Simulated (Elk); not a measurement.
TbCu: near-edge spectrum at the Cu L3 edge

```
Tb Cu
1.0
     3.45700    0.00000    0.00000
     0.00000    3.45700    0.00000
     0.00000    0.00000    3.49800
Tb Cu
1 1
Cartesian
  1.7285 1.7285 1.7490
  0.0000 0.0000 0.0000
```

Atom numbers follow the list: Tb1, Cu2.

The cell comes from COD entry 1524957, which wasn't checked; take it as a given geometry.

Where the f shell is localised, expect the real compound to differ from this run without U.

Runs of this kind can end on a higher state of the open shell or of the magnetic order, so this needn't be the ground state of the method.

Method: Elk 11.2.3 with local patches, DFT, PBE, all-electron APW+lo, Dirac cores, scalar-relativistic bands with second-variational spin-orbit coupling.

Numerical set-up: a Γ-centred 10×10×9 k mesh, Fermi–Dirac smearing of 0.272 eV, R·Kmax = 8 on the mean sphere radius, lmax = 10, spin-polarised from start moments Tb1 up, magnetisation along z, ending with a spin moment of 5.87 μB in the cell; no run of a second program bears this one out, and levels, gaps and moments can depend on Elk's basis and start; Elk's second-variational spin–orbit coupling lacks p1/2 local orbitals, so p splittings of heavy atoms come out low, by 10 to 20 %.

The Cu 2p shell is put among the bands by a local orbital, and Im ε is summed over dipole transitions between independent particles: no core hole and no many-body shifts, Lorentzian width 0.27 eV, then smoothed by a Gaussian of σ = 0.45 eV. The mean is that of the xx, yy and zz components. Energies count from the threshold (the core level to the lowest empty state), 908 eV on the Kohn–Sham scale; measured edges lie higher. Transitions from the deeper spin–orbit partner start 20.2 eV higher and lie outside the range shown. Heights depend on the basis, and the smearing of the occupations adds weight just under the threshold. Peak positions grow less certain, by 1 to 2 eV, past some 12 eV over an onset, and fine ripples come from the finite k mesh.

Question: Where do the distinct peaks (prominence of 5 units or more within the range shown) of the orientation-averaged spectrum lie (height, with the largest as 100)?

Answer: 0.8 eV (100), 4.0 eV (75), 10.7 eV (59), 16.5 eV (54).

Question: Tabulate the spectrum, scaled to 100 at the maximum of the mean.

Answer: 
| E − threshold (eV) | mean |
| --- | --- |
| -1.4 | 10 |
| -0.2 | 56 |
| 1.0 | 97 |
| 2.2 | 64 |
| 3.4 | 70 |
| 4.6 | 69 |
| 5.8 | 36 |
| 7.0 | 23 |
| 8.1 | 29 |
| 9.3 | 43 |
| 10.5 | 59 |
| 11.7 | 51 |
| 12.9 | 50 |
| 14.1 | 47 |
| 15.3 | 45 |
| 16.5 | 54 |
| 17.7 | 47 |

The Elk run behind this (2 atoms in its input) took 25 min on one thread (processor not recorded). Command: `OMP_NUM_THREADS=1 elk`.
